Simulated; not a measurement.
# MgZnO2 under changes of volume

One of the cells (9.921 Å³/atom); the others are scaled copies at fixed shape and fractional positions:

```xyz
4
Lattice="1.5218 0.8786 4.9465 -1.5218 0.8786 4.9465 0.0000 -1.7572 4.9465" Properties=species:S:1:pos:R:3 pbc="T T T"
Zn    0.0000    0.0000    7.4197
Mg    0.0000    0.0000    0.0000
O     0.0000    0.0000   11.0863
O     0.0000    0.0000    3.7531
```

The cell comes from a database or a generator and needn't be the stable form of this composition.

- Program: an electronic-structure code
- Functional: LDA
- Potentials or basis: built-in PAW
- Cutoff: 420 eV (not typed: the program's choice for these potentials)
- k mesh: 10 × 10 × 10
- Occupations: fermi-dirac, width 0.05 eV
- Spin: no spin polarisation

```tsv
volume (Å³/atom)	energy over the lowest point (meV/atom)	pressure (GPa)	gap on the mesh (eV)	largest force (eV/Å)
9.326	0.00	-3.2	2.75	0.235
9.524	6.20	-6.7	2.61	0.251
9.722	?	?	?	?
9.921	30.48	-12.7	2.34	0.277
10.119	47.75	-15.2	2.21	0.286
10.318	67.90	-17.4	2.09	0.293
10.516	90.68	-19.3	1.98	0.299
```

Problem. What does the run at 9.722 Å³/atom give?

Solution. Energy over the lowest point 16.48 meV/atom; pressure -9.9 GPa; gap on the mesh 2.47 eV; largest force 0.265 eV/Å.

Worked out: A Birch-Murnaghan fit of order 3 (a polynomial in V^(-2/3)) to the other rows has its minimum at 9.16 Å³/atom, just outside them, with B0 = V·E''(V) = 188 GPa and B' = 4.2 at fixed shape and positions, which overstates the stiffness. It gives 16.49 meV/atom at 9.722 Å³/atom, against the run's 16.48, and -dE/dV = -9.9 GPa, against -9.9. A straight line through the other rows of the gap, of slope -6.45 eV per unit of ln V, gives 2.48 eV, against the run's 2.47.

Energies are extrapolated to zero smearing.

Caveats: the PAW data sets come from PBE, with cores solved anew for the run's functional, which leaves a small shift of forces and pressure.

A mesh can miss the band edges.

Run times: 7 timed runs behind this (LDA single point; inputs of 4 atoms) took 2.9 to 4.6 s of wall time each (median 3.2 s), on one thread of Intel Xeon at 2.3 GHz. Launch command: `dft run input.yaml --threads 1 --pin off --max-ram 3584MiB --backend cpu --events-out ev --progress --plain --runs-dir out`. The hosts were shared, so the times are rough. The program was a development build.
